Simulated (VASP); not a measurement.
# Mg2Ge: equation of state with PBE

The system is Mg2Ge.

```
CELL_PARAMETERS angstrom
0.00000 4.02703 4.02703
4.02703 0.00000 4.02703
4.02703 4.02703 0.00000
ATOMIC_POSITIONS crystal
Ge 0.75000 0.75000 0.75000
Ge 0.50000 0.50000 0.50000
Mg 0.12500 0.12500 0.62500
Mg 0.12500 0.62500 0.12500
Mg 0.62500 0.12500 0.12500
Mg 0.12500 0.12500 0.12500
```

The cell comes from a database or a generator and needn't be the stable form of this composition.

```yaml
Program: VASP 6.6.1
Task: equation of state
Functional: PBE
Potentials_or_basis: VASP PAW PBE potentials, release 64 (Ge_d, Mg)
Cutoff: 520 eV
k_mesh: 6 × 6 × 6
Occupations: fermi-dirac, width 0.05 eV
Spin: no spin polarisation
```

The equilibrium volume is 21.73 Å³/atom, the bulk modulus is 41 GPa and the pressure derivative of the bulk modulus is 4.0.

Energy against volume, from the lowest point:
```
volume (Å³/atom)  energy (meV/atom)
          20.463              10.41
          20.898               4.32
          21.333               0.94
          21.769               0.00
          22.204               1.26
          22.640               4.53
          23.075               9.61
```

All runs of the series together: 12 min on 1 thread of Intel(R) Xeon(R) Platinum 8259CL CPU @ 2.50GHz (Skylake/Cascade Lake), with other jobs on the host.
